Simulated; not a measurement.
Input of a run:

input.yaml

```yaml
crystal:
  lattice:
    - [-1.9206, 1.9206, 4.2701]
    - [1.9206, -1.9206, 4.2701]
    - [1.9206, 1.9206, -4.2701]
  atoms:
    - { symbol: Ta, position: [0.5, 0.5, 0.0] }
    - { symbol: Al, position: [0.25, 0.75, 0.5] }
    - { symbol: Al, position: [0.75, 0.25, 0.5] }
    - { symbol: Al, position: [0.0, 0.0, 0.0] }
hamiltonian:
  xc: pbesol
  pseudopotentials: { kind: paw_fr }
magnetization:
  noncollinear: true
  spin_orbit: true
kpoints:
  mp_grid: { grid: [10, 10, 10] }
  band_path:
    path:
      - [[0.0, 0.0, 0.0], [0.0, 0.0, 0.5], [-0.1011504367, 0.1011504367, 0.5], [-0.3005752183, 0.3005752183, 0.3005752183], [0.0, 0.0, 0.0], [0.5, 0.5, -0.5], [0.3005752183, 0.6994247817, -0.3005752183], [0.0, 0.5, 0.0], [0.25, 0.25, 0.25], [0.5, 0.5, -0.1011504367], [0.5, 0.5, -0.5]]
      - [[0.0, 0.0, 0.5], [0.25, 0.25, 0.25]]
    npoints: 14
scf:
  occupations: { method: fermi_dirac, width: 0.05 }
  n_extra_bands: 10
output:
  forces: true
  stress: true
  eigenvalues: true
  fatbands: false
```

Potentials or basis: built-in PAW.

Run with:

```sh
$ dft run input.yaml --threads 2 --pin off --max-ram 5632MiB --backend cpu --events-out ev --progress --plain --runs-dir out
```

Question: Predict the band gap on the k mesh.

Answer: None (metal or under the smearing width).

Question: Estimate the pressure.

Answer: -1.5 GPa.

Stress tensor (GPa, compression positive):
```
-1.42  0.00  0.00
 0.00 -1.42  0.00
 0.00  0.00 -1.78
```

Caveat: the PAW data sets come from PBE, with cores solved anew for the run's functional, which leaves a small shift of forces and pressure.

Run time: the PBEsol band structure with spin-orbit coupling behind this (4 atoms in its input) took 52 s on 2 threads of Arm Neoverse V1, with a peak memory of 0.66 GiB. The host was shared with other jobs. The program was a development build.
